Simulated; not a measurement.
**KCl: a single-point run**

Aim: a sound single-point run of KCl. The structure is shown as the input types it.

Program: an electronic-structure code. Level of theory: density functional or hybrid calculation with the settings of its input, plane waves (as first typed). These are calculated values, not measurements.

### Step 1. The starting structure

The structure is cubic, space group Fm-3m (No. 225). Conventional cell: a = 6.290 Å, b = 6.290 Å, c = 6.290 Å, α = 90.00°, β = 90.00°, γ = 90.00°. K (site symmetry m-3m) is surrounded by 6 Cl at 3.14 Å. Cl (site symmetry m-3m) is surrounded by 6 K at 3.14 Å.

Coordinates:

```xyz
2
Lattice="0.0000 3.1448 3.1448 3.1448 0.0000 3.1448 3.1448 3.1448 0.0000" Properties=species:S:1:pos:R:3 pbc="T T T"
K     0.0000    0.0000    0.0000
Cl    3.1448    3.1448    3.1448
```

### Step 2. The calculation

Contents of input.yaml:

```yaml
crystal:
  lattice:
    - [0.0, 3.144847132, 3.144847132]
    - [3.144847132, 0.0, 3.144847132]
    - [3.144847132, 3.144847132, 0.0]
  atoms:
    - { symbol: K, position: [0.0, 0.0, 0.0] }
    - { symbol: Cl, position: [0.5, 0.5, 0.5] }
kpoints:
  mp_grid: { grid: [6, 6, 6] }
hamiltonian:
  xc: r2scan
scf:
  occupations: { method: fixed }
  n_extra_bands: 4
  convergence: { dr2_threshold: 0.01 }
  max_iter: 68
output:
  forces: true
  stress: true
  eigenvalues: true
```

Command:

```
dft run input.yaml --threads 4 --pin off --max-ram 3686MiB --backend cpu --events-out ev --progress --plain --runs-dir out
```

Q: Will this input give a usable result? If not, why, and what should change?

The program finished normally, with warnings (force scf threshold loose, stress scf threshold loose). Its log warns: «scf.convergence.dr2_threshold = 1e-2 eV is looser than this run's default, which is 1e-7 eV or tighter. The error in the forces grows as the threshold's square root ...»

The threshold asked is loose, but the program put off the close and ended at dr2 = 2.8e-9, so little accuracy was lost here.

To check: delete scf.convergence.dr2_threshold (the default then holds).

Run times: of two timed runs behind this (inputs of 2 atoms), the shorter needed 1 s of wall time and the longer 1.1 s, on 4 threads of Arm Neoverse V1. For example: r2SCAN single point, 1 s. The hosts were shared with other jobs. The program was a development build.
